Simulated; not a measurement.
**LiPt: energy and pressure over a range of volumes**

One table from this session's results is given with a row withheld; the runs are named, their logs left out.

Computed with an electronic-structure code (DFT PBE, scalar-relativistic, unless a step's input says otherwise).

## The starting structure

It takes space group P-6m2 (No. 187, hexagonal). Conventional cell: a = 2.728 Å, b = 2.728 Å, c = 4.226 Å, α = 90.00°, β = 90.00°, γ = 120.00°. Li (site symmetry -6m2) is surrounded by 6 Pt at 2.64 Å and 6 Li at 2.73 Å. Pt (site symmetry -6m2) is surrounded by 6 Li at 2.64 Å and 6 Pt at 2.73 Å.

As a file:

```cif
data_structure
_symmetry_space_group_name_H-M 'P-6m2'
_symmetry_Int_Tables_number 187
_cell_length_a 2.7280
_cell_length_b 2.7280
_cell_length_c 4.2260
_cell_angle_alpha 90.000
_cell_angle_beta 90.000
_cell_angle_gamma 120.000
_cell_volume 27.24
loop_
_atom_site_label
_atom_site_type_symbol
_atom_site_symmetry_multiplicity
_atom_site_Wyckoff_symbol
_atom_site_fract_x
_atom_site_fract_y
_atom_site_fract_z
_atom_site_occupancy
Li1 Li 1 b 0.00000 0.00000 0.50000 1
Pt1 Pt 1 e 0.66667 0.33333 0.00000 1
```

The file gives the conventional cell by its symmetry; the runs use the cell typed in the input.

The structure is an experimental refinement, used without relaxation.

Atoms are numbered in the order of the input: Li1, Pt2.

Set-up of the first run:

Input file input.yaml:

```yaml
crystal:
  lattice:
    - [2.6727857794, 0.0, 0.0]
    - [-1.3363928897, 2.3147003839, 0.0]
    - [0.0, 0.0, 4.1404647602]
  atoms:
    - { symbol: Li, position: [0.0, 0.0, 0.5] }
    - { symbol: Pt, position: [0.6666666667, 0.3333333333, 0.0] }
kpoints:
  mp_grid: { grid: [17, 17, 10] }
scf:
  occupations: { method: fermi_dirac, width: 0.03 }
hamiltonian:
  xc: pbe
  pseudopotentials: { kind: all_electron, lapw: { basis_error: 0.00025 } }
output:
  forces: true
  stress: true
  eigenvalues: true
```

Steps of the session up to this table: Volume × 0.9405, LAPW; Volume × 0.9405, PAW; Volume × 0.9405, crystal datasets; Volume × 0.98, LAPW; Volume × 0.98, PAW; Volume × 1.02, LAPW; Volume × 1.02, PAW; Volume × 1.06, LAPW; Volume × 1.06, PAW; Volume × 1.06, crystal datasets.

One of the session's tables, all rows but one given; the rest of the session is left out.

| method | volume (Å³/atom) | pressure (GPa) |
| --- | --- | --- |
| LAPW | 12.808 | 13.25 |
| LAPW | 13.346 | 6.33 |
| LAPW | 13.618 | ? |
| LAPW | 13.891 | 0.79 |
| LAPW | 14.435 | -3.58 |
| PAW | 12.808 | 13.27 |
| PAW | 13.346 | 6.35 |
| PAW | 13.618 | 3.41 |
| PAW | 13.891 | 0.80 |
| PAW | 14.435 | -3.57 |
| crystal datasets | 12.808 | 13.25 |
| crystal datasets | 13.618 | 3.40 |
| crystal datasets | 14.435 | -3.58 |

Q: Estimate the row for LAPW, 13.618 from the others.

The run gave: pressure (GPa): 3.39. In the column «pressure (GPa)» it lies between PAW, 13.891 (0.80) and crystal datasets, 13.618 (3.40).

To keep in mind: Shape and positions are held, so a fully relaxed modulus can be lower. Warnings in the runs' records: gradients without spin orbit, crystal datasets made.

Timing: 13 timed runs behind this (inputs of 2 atoms) took 6.5 to 90 s of wall time each (median 62 s), on one thread of Arm Neoverse N1 (where recorded). Some hosts were shared, and the program was a development build.
